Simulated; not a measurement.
Geometry optimisation: input, command and trajectory.

```yaml
crystal:
  lattice:
    - [5.5117621006, -5.5117621006, 0.0]
    - [5.5117621006, 0.0, 5.5117621006]
    - [0.0, -5.5117621006, 5.5117621006]
  atoms:
    - { symbol: Pb, position: [0.0047227591, 0.0016539171, 0.4898658813] }
    - { symbol: Ca, position: [0.0, 0.0, 0.0] }
    - { symbol: Ca, position: [0.0, 0.5, 0.5] }
    - { symbol: Ca, position: [0.0, 0.5, 0.0] }
    - { symbol: Ca, position: [0.5, 0.0, 0.5] }
    - { symbol: Ca, position: [0.5, 0.0, 0.0] }
    - { symbol: Ca, position: [0.5, 0.5, 0.5] }
    - { symbol: Ca, position: [0.5, 0.5, 0.0] }
    - { symbol: F, position: [0.121222311, 0.1335443344, 0.6374244427] }
    - { symbol: F, position: [0.1373967909, 0.1043260865, 0.1384250694] }
    - { symbol: F, position: [0.1182995971, 0.6265526981, 0.6297284207] }
    - { symbol: F, position: [0.125, 0.625, 0.125] }
    - { symbol: F, position: [0.6309362789, 0.1199790679, 0.6217247015] }
    - { symbol: F, position: [0.625, 0.125, 0.125] }
    - { symbol: F, position: [0.625, 0.625, 0.625] }
    - { symbol: F, position: [0.625, 0.625, 0.125] }
    - { symbol: F, position: [0.375, 0.375, 0.875] }
    - { symbol: F, position: [0.375, 0.375, 0.375] }
    - { symbol: F, position: [0.375, 0.875, 0.875] }
    - { symbol: F, position: [0.3682814806, 0.8768221371, 0.3818771233] }
    - { symbol: F, position: [0.875, 0.375, 0.875] }
    - { symbol: F, position: [0.8621875824, 0.382742046, 0.3891884154] }
    - { symbol: F, position: [0.853214902, 0.8891756308, 0.8896192469] }
    - { symbol: F, position: [0.8753557906, 0.8745218535, 0.3752571249] }
  host:
    lattice:
      - [0.0, 2.7558810503, 2.7558810503]
      - [2.7558810503, 0.0, 2.7558810503]
      - [2.7558810503, 2.7558810503, 0.0]
    atoms:
      - { symbol: Ca, position: [0.0, 0.0, 0.0] }
      - { symbol: F, position: [0.75, 0.75, 0.75] }
      - { symbol: F, position: [0.25, 0.25, 0.25] }
basis:
  ecutwfc: 420
  xc_grid: 2
kpoints:
  mp_grid: { grid: [2, 2, 2], shift: [0.0, 0.0, 0.0] }
hamiltonian:
  xc: pbe
scf:
  occupations: { method: gaussian, width: 0.01 }
output:
  forces: true
  stress: false
  eigenvalues: true
  charged_corrections:
    defect_position: [0.0, 0.0, 0.5]
    epsilon: [[8.7475, 0.0, 0.0], [0.0, 8.7475, 0.0], [0.0, 0.0, 8.7475]]
relax:
  adjacent_minimum: "off"
  f_tol: 0.025
  max_steps: 45
```

```bash
dft run input.yaml --threads 4 --pin off --max-ram 10240MiB --backend cpu --events-out ev --progress --plain --runs-dir out
```

Computed with DFT PBE, scalar-relativistic, plane waves, PAW.

The cell holds a point defect: Pb on a Ca site (a), neutral.

Of 4 frames 3 are shown, positions in Å and forces in eV/Å; the SCF threshold varies from step to step.

```xyz
24
Lattice="5.5118 -5.5118 0.0000 5.5118 0.0000 5.5118 0.0000 -5.5118 5.5118" Properties=species:S:1:pos:R:3:forces:R:3 pbc="T T T" step=1 free_energy_over_end_meV_per_atom=28.79
Pb    0.0351   -2.7261    2.7091   -0.6429   -0.6864    1.2609
Ca    0.0000    0.0000    0.0000   -0.1150    0.1400   -0.0643
Ca    2.7559   -2.7559    5.5118   -0.0662   -0.0483    0.1064
Ca    2.7559    0.0000    2.7559    0.0695    0.1421    0.2346
Ca    2.7559   -5.5118    2.7559   -0.0255   -0.0371    0.0990
Ca    2.7559   -2.7559    0.0000    0.1399   -0.0723   -0.1427
Ca    5.5118   -5.5118    5.5118   -0.0888   -0.0338    0.0504
Ca    5.5118   -2.7559    2.7559    0.0454   -0.0107   -0.0406
F     1.4042   -4.1815    4.2494    0.4524   -0.3518    0.0303
F     1.3323   -1.5203    1.3380    1.0825    1.5285   -0.7055
F     4.1054   -4.1230    6.9243   -0.5518   -0.6998   -0.5635
F     4.1338   -1.3779    4.1338   -0.0654    0.0508   -0.1030
F     4.1389   -6.9044    4.0881   -0.7303    0.8632    0.7981
F     4.1338   -4.1338    1.3779   -0.0290   -0.0151    0.3233
F     6.8897   -6.8897    6.8897   -0.0092    0.0203    0.1806
F     6.8897   -4.1338    4.1338   -0.0761   -0.0749   -0.0153
F     4.1338   -6.8897    6.8897   -0.1353    0.1011    0.0164
F     4.1338   -4.1338    4.1338    0.0683    0.0169    0.0424
F     6.8897   -6.8897    9.6456   -0.0292   -0.0517   -0.0317
F     6.8627   -4.1347    6.9377    0.8375   -0.9723   -0.8725
F     6.8897   -9.6456    6.8897   -0.0025   -0.2465    0.2620
F     6.8618   -6.8973    4.2547    0.7226    0.6252   -0.0190
F     9.6036   -9.6061    9.8043   -0.2806   -0.8115   -0.2122
F     9.6449   -6.8931    6.8885   -0.5705    0.6243   -0.6340
24
Lattice="5.5118 -5.5118 0.0000 5.5118 0.0000 5.5118 0.0000 -5.5118 5.5118" Properties=species:S:1:pos:R:3:forces:R:3 pbc="T T T" step=2 free_energy_over_end_meV_per_atom=4.45
Pb    0.0147   -2.7322    2.7234   -0.0451   -0.0787    0.0851
Ca   -0.0107    0.0230   -0.0153    0.0517   -0.2512    0.2034
Ca    2.7328   -2.7637    5.5223    0.1823   -0.0211    0.0386
Ca    2.7704    0.0168    2.7772   -0.1416   -0.1755   -0.0670
Ca    2.7527   -5.5180    2.7751    0.0276    0.0449    0.0099
Ca    2.7738   -2.7754   -0.0141   -0.2097    0.1436    0.1901
Ca    5.5214   -5.5319    5.5162   -0.1384    0.1599    0.0545
Ca    5.5062   -2.7570    2.7639   -0.0612   -0.0438    0.1150
F     1.4728   -4.2376    4.2572   -0.2338    0.2717   -0.2612
F     1.4409   -1.3591    1.3115   -0.1314    0.0325    0.1329
F     4.0417   -4.2192    6.8347    0.2350    0.2508    0.1263
F     4.1206   -1.3796    4.1295    0.1613   -0.0982   -0.0667
F     4.0510   -6.7948    4.2016    0.1955   -0.2757   -0.0819
F     4.1279   -4.1393    1.4278    0.1119    0.1472   -0.0415
F     6.8860   -6.8939    6.9265   -0.1132   -0.1957   -0.0013
F     6.8720   -4.1447    4.1356   -0.0495    0.1646   -0.0161
F     4.1122   -6.8814    6.8991    0.2051   -0.1856    0.0279
F     4.1437   -4.1327    4.1538    0.0592    0.1401   -0.0574
F     6.8800   -6.9030    9.6519   -0.0976   -0.0983   -0.0630
F     6.9544   -4.2260    6.8398   -0.1152    0.1744    0.0638
F     6.8805   -9.6836    6.9354   -0.1350    0.2083   -0.0404
F     6.9771   -6.7975    4.2417   -0.1999   -0.2708   -0.2127
F     9.5339   -9.7279    9.7752    0.3128    0.1407   -0.2929
F     9.5743   -6.8130    6.8094    0.1289   -0.1845    0.1557
24
Lattice="5.5118 -5.5118 0.0000 5.5118 0.0000 5.5118 0.0000 -5.5118 5.5118" Properties=species:S:1:pos:R:3:forces:R:3 pbc="T T T" step=4 free_energy_over_end_meV_per_atom=0.00
Pb   -0.0037   -2.7612    2.7698   -0.0023   -0.0018    0.0021
Ca   -0.0039   -0.0057    0.0139   -0.0008   -0.0009    0.0016
Ca    2.7515   -2.7616    5.5264    0.0005   -0.0006   -0.0006
Ca    2.7515   -0.0057    2.7701   -0.0008   -0.0001    0.0023
Ca    2.7517   -5.5173    2.7698   -0.0003    0.0005    0.0013
Ca    2.7519   -2.7617    0.0135   -0.0032    0.0012    0.0026
Ca    5.5071   -5.5173    5.5261   -0.0004    0.0004   -0.0006
Ca    5.5071   -2.7615    2.7701    0.0003   -0.0007    0.0018
F     1.4378   -4.2029    4.2110   -0.0048    0.0047   -0.0035
F     1.4374   -1.3221    1.3299   -0.0026    0.0014    0.0021
F     4.0653   -4.2030    6.8427    0.0041    0.0049    0.0012
F     4.1399   -1.3941    4.1341   -0.0027    0.0032    0.0067
F     4.0659   -6.8310    4.2088    0.0029   -0.0054    0.0015
F     4.1396   -4.1282    1.4063   -0.0024   -0.0036   -0.0088
F     6.8750   -6.9077    6.9173    0.0025    0.0045   -0.0072
F     6.8739   -4.1278    4.1357    0.0060   -0.0045    0.0052
F     4.1410   -6.9064    6.9123   -0.0018    0.0024   -0.0009
F     4.1411   -4.1272    4.1397   -0.0039   -0.0051    0.0007
F     6.8736   -6.9062    9.6503    0.0041    0.0026    0.0015
F     6.9479   -4.2037    6.8401   -0.0014    0.0041    0.0009
F     6.8731   -9.6421    6.9146    0.0043    0.0014   -0.0051
F     6.9486   -6.8314    4.2129   -0.0040   -0.0051   -0.0036
F     9.5779   -9.7139    9.7254    0.0045    0.0008   -0.0066
F     9.5788   -6.8318    6.8384    0.0022   -0.0041    0.0054
```

It took 27 s on 4 threads of Arm Neoverse V1 (shared host), peak memory 1.2 GiB.

Spin–orbit coupling is left out, which can shift energies with elements as heavy as these.